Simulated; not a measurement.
## Relaxing Al₃Ni₅

Level of theory: DFT PBE, scalar-relativistic, plane waves, PAW. Cutoff 420 eV, Γ-centred k mesh, Gaussian smearing, no spin polarisation in the final step.

A relaxed cell is given with its space group left out.

```xyz
8
Lattice="3.3356 -3.7370 0.0000 3.3356 3.7370 0.0000 0.0000 0.0000 3.7648" Properties=species:S:1:pos:R:3 pbc="T T T"
Al    3.3356    0.0000    0.0000
Al    3.3356   -2.0918    1.8824
Al    3.3356    2.0918    1.8824
Ni    0.0000    0.0000    0.0000
Ni    1.6678    1.8685    0.0000
Ni    1.6678   -1.8685    0.0000
Ni    1.8480    0.0000    1.8824
Ni    4.8232    0.0000    1.8824
```

The zero of energy is the elements' standard structures at the same level; no fitted shifts are applied.

(1) What space group does it have?

(2) What is its formation energy per atom?

(3) Is it a metal?

## Answers

(1) Cmmm (No. 65). Conventional cell: a = 6.671 Å, b = 7.474 Å, c = 3.765 Å. Around Al on Wyckoff site b (1 atom of the primitive cell) lie 8 Ni at 2.40–2.50 Å and 4 Al at 2.81 Å; Al on Wyckoff site j (2 atoms of the primitive cell) has 10 Ni at 2.47–2.57 Å and 2 Al at 2.81 Å; Ni on Wyckoff site a (1 atom of the primitive cell) has 4 Al at 2.50 Å and 8 Ni at 2.50–2.64 Å; Ni on Wyckoff site e (2 atoms of the primitive cell) is coordinated by 2 Ni at 2.50 Å, 6 Al at 2.50–2.52 Å and 4 Ni at 2.66 Å.

(2) -0.56 eV/atom.

(3) Yes, bands cross the Fermi level on the 8×8×10 mesh.

The final run used a 8×8×10 mesh on its 8-atom cell and 0.10 eV smearing. For metals, differences of a few meV/atom aren't resolved.

Time and hardware: 5 timed runs behind this took 1.9 to 58 s of wall time each (median 15 s), on 1 to 4 threads (processor not recorded). Of these: PBE single point, 12 s on 4 threads; PBE cell relaxation (2 runs), 15 to 58 s each on 4 threads. Launch command of the longest: `dft run input.yaml --threads 4 --pin off --max-ram 8192MiB --backend cpu --events-out ev --progress --plain --runs-dir out`. Each time covers all that its run computed. The program was a development build.
